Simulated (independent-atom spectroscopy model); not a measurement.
Neutron scattering length density of Cs₂AgF₄

Material: Cs₂AgF₄, density 5.015 g/cm³ (from a cell in the Crystallography Open Database). Calculated from tabulated bound coherent scattering lengths (real part) and cross sections, with absorption scaled as 1/v; nuclear scattering only.

Wavelength 4.75 Å.

```
Scattering length density                                : 2.64 × 10⁻⁶ Å⁻²
Critical q                                               : 0.0115 Å⁻¹
Absorption coefficient                                   : 2.15 cm⁻¹
Incoherent coefficient                                   : 0.00674 cm⁻¹
N × coherent cross section (no crystal structure)        : 0.187 cm⁻¹
1/e length, absorption and incoherent                    : 4.63 mm
X-ray scattering length density at Cu Kα (rₑNΣf₁, Henke) : 36.4 × 10⁻⁶ Å⁻²
```
